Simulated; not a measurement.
The calculation used an electronic-structure code, DFT PBE, scalar-relativistic, plane waves, PAW.

Structure of Ta2Be:

```xyz
6
Lattice="-3.0162 3.0162 2.4559 3.0162 -3.0162 2.4559 3.0162 3.0162 -2.4559" Properties=species:S:1:pos:R:3 pbc="T T T"
Ta    0.9702    2.0460    0.0000
Ta    3.9864    0.9702    0.0000
Ta   -0.9702    2.0460    2.4559
Ta    2.0460    0.9702    2.4559
Be    0.0000    0.0000    3.6839
Be    0.0000    0.0000    1.2280
```

Cutoff 420 eV; k points 10×10×10 on the computed 6-atom cell (Γ-centred); Gaussian smearing, width 0.10 eV; no spin polarisation.

Levels along Γ–X–M–Γ–Z | Z0–M | X–P–N–Γ, in eV from the Fermi level, sorted by energy at each point. Points in fractions of the primitive reciprocal vectors: Γ (0.000 0.000 0.000), X (0.000 0.000 0.500), M (-0.500 0.500 0.500), Z (0.416 0.416 -0.416), Z0 (-0.416 0.584 0.416), P (0.250 0.250 0.250), N (0.000 0.500 0.000).
| point | k (1/Å, with 2π) | band 24 | band 25 | band 26 | band 27 | band 28 | band 29 | band 30 |
| --- | --- | --- | --- | --- | --- | --- | --- | --- |
| Γ | 0.000 | -1.43 | -1.04 | -0.95 | -0.64 | -0.64 | 1.17 | 1.36 |
| - | 0.105 | -1.52 | -0.98 | -0.88 | -0.67 | -0.62 | 1.19 | 1.40 |
| - | 0.210 | -1.51 | -1.03 | -0.75 | -0.75 | -0.56 | 1.25 | 1.52 |
| - | 0.316 | -1.28 | -1.11 | -0.90 | -0.65 | -0.47 | 1.33 | 1.61 |
| - | 0.421 | -1.61 | -1.12 | -0.77 | -0.58 | -0.38 | 1.40 | 1.41 |
| - | 0.526 | -1.91 | -1.37 | -0.56 | -0.48 | -0.29 | 1.25 | 1.28 |
| - | 0.631 | -1.86 | -1.62 | -0.56 | -0.30 | -0.23 | 1.12 | 1.16 |
| X | 0.737 | -1.84 | -1.75 | -0.57 | -0.23 | -0.20 | 1.06 | 1.13 |
| - | 0.842 | -1.79 | -1.75 | -0.56 | -0.20 | -0.19 | 1.06 | 1.09 |
| - | 0.947 | -1.75 | -1.68 | -0.52 | -0.21 | -0.15 | 0.85 | 1.17 |
| - | 1.052 | -1.64 | -1.54 | -0.42 | -0.24 | -0.21 | 0.58 | 1.30 |
| - | 1.157 | -1.45 | -1.41 | -0.47 | -0.24 | -0.19 | 0.30 | 1.33 |
| - | 1.263 | -1.46 | -1.15 | -0.69 | -0.14 | 0.04 | 0.08 | 1.00 |
| - | 1.368 | -1.58 | -1.02 | -0.70 | -0.09 | -0.04 | 0.35 | 0.69 |
| M | 1.473 | -1.73 | -1.02 | -0.61 | -0.07 | -0.06 | 0.54 | 0.54 |
| - | 1.622 | -1.54 | -0.99 | -0.79 | -0.11 | -0.01 | 0.20 | 0.82 |
| - | 1.771 | -1.50 | -0.94 | -0.91 | -0.29 | -0.18 | 0.20 | 1.23 |
| - | 1.919 | -1.34 | -1.00 | -0.82 | -0.56 | -0.23 | 0.53 | 1.47 |
| - | 2.068 | -1.13 | -1.10 | -0.80 | -0.64 | -0.32 | 0.96 | 1.52 |
| - | 2.217 | -1.12 | -1.08 | -0.87 | -0.75 | -0.47 | 1.37 | 1.47 |
| - | 2.366 | -1.43 | -0.96 | -0.87 | -0.70 | -0.59 | 1.22 | 1.44 |
| Γ | 2.515 | -1.43 | -1.04 | -0.95 | -0.64 | -0.64 | 1.17 | 1.36 |
| - | 2.667 | -1.62 | -0.81 | -0.68 | -0.46 | -0.46 | 1.01 | 1.30 |
| - | 2.818 | -1.65 | -0.42 | -0.24 | -0.24 | -0.12 | 0.60 | 1.08 |
| - | 2.970 | -1.41 | -0.15 | -0.15 | 0.12 | 0.18 | 0.18 | 0.75 |
| - | 3.122 | -1.11 | -0.26 | -0.15 | -0.15 | 0.04 | 0.54 | 0.96 |
| - | 3.274 | -1.04 | -0.36 | -0.26 | 0.04 | 0.04 | 0.48 | 0.61 |
| - | 3.426 | -1.27 | -0.54 | -0.33 | -0.06 | 0.43 | 0.43 | 0.59 |
| Z | 3.578 | -1.55 | -0.75 | -0.69 | -0.06 | 0.57 | 0.58 | 0.58 |
| Z0 | 3.578 | -1.55 | -0.75 | -0.69 | -0.06 | 0.57 | 0.58 | 0.58 |
| - | 3.609 | -1.59 | -0.82 | -0.69 | -0.05 | 0.45 | 0.58 | 0.58 |
| - | 3.640 | -1.64 | -0.89 | -0.69 | -0.05 | 0.32 | 0.57 | 0.57 |
| - | 3.671 | -1.67 | -0.94 | -0.68 | -0.05 | 0.20 | 0.56 | 0.56 |
| - | 3.701 | -1.70 | -0.97 | -0.66 | -0.06 | 0.10 | 0.55 | 0.55 |
| - | 3.732 | -1.72 | -1.00 | -0.64 | -0.06 | 0.01 | 0.54 | 0.54 |
| - | 3.763 | -1.73 | -1.02 | -0.62 | -0.06 | -0.05 | 0.54 | 0.54 |
| M | 3.794 | -1.73 | -1.02 | -0.61 | -0.07 | -0.06 | 0.54 | 0.54 |
| X | 3.794 | -1.84 | -1.75 | -0.57 | -0.23 | -0.20 | 1.06 | 1.13 |
| - | 3.885 | -1.82 | -1.74 | -0.58 | -0.44 | -0.08 | 0.95 | 1.15 |
| - | 3.977 | -1.70 | -1.66 | -0.72 | -0.62 | 0.00 | 0.68 | 1.20 |
| - | 4.068 | -1.65 | -1.29 | -0.96 | -0.70 | 0.05 | 0.34 | 1.02 |
| - | 4.159 | -1.57 | -1.06 | -1.04 | -0.80 | 0.00 | 0.07 | 0.71 |
| - | 4.251 | -1.45 | -1.05 | -0.95 | -0.93 | -0.34 | 0.04 | 0.42 |
| - | 4.342 | -1.29 | -1.07 | -1.05 | -0.98 | -0.64 | 0.02 | 0.19 |
| P | 4.433 | -1.21 | -1.14 | -1.14 | -0.88 | -0.88 | 0.06 | 0.06 |
| - | 4.508 | -1.20 | -1.10 | -1.10 | -0.85 | -0.85 | 0.05 | 0.05 |
| - | 4.582 | -1.19 | -1.00 | -1.00 | -0.78 | -0.78 | 0.04 | 0.04 |
| - | 4.657 | -1.19 | -0.90 | -0.90 | -0.68 | -0.68 | 0.04 | 0.04 |
| - | 4.731 | -1.17 | -0.84 | -0.84 | -0.56 | -0.56 | 0.05 | 0.05 |
| - | 4.805 | -1.14 | -0.83 | -0.83 | -0.45 | -0.45 | 0.07 | 0.07 |
| - | 4.880 | -1.11 | -0.83 | -0.83 | -0.38 | -0.38 | 0.09 | 0.09 |
| N | 4.954 | -1.10 | -0.84 | -0.84 | -0.35 | -0.35 | 0.11 | 0.11 |
| - | 5.072 | -0.98 | -0.82 | -0.78 | -0.53 | -0.06 | 0.00 | 0.25 |
| - | 5.190 | -0.97 | -0.78 | -0.74 | -0.61 | 0.10 | 0.31 | 0.31 |
| - | 5.308 | -1.20 | -0.73 | -0.62 | -0.61 | 0.14 | 0.36 | 0.68 |
| - | 5.426 | -1.51 | -0.76 | -0.53 | -0.50 | -0.20 | 0.68 | 1.02 |
| - | 5.543 | -1.71 | -0.82 | -0.58 | -0.50 | -0.46 | 0.95 | 1.30 |
| - | 5.661 | -1.53 | -0.89 | -0.87 | -0.58 | -0.55 | 1.12 | 1.36 |
| Γ | 5.779 | -1.43 | -1.04 | -0.95 | -0.64 | -0.64 | 1.17 | 1.36 |

Spin-orbit coupling is left out, which matters for the bands of heavy elements.

Run time: the PBE single point behind this (6 atoms in its input) took 75 s of wall time on one thread (processor not recorded). The program was a development build.
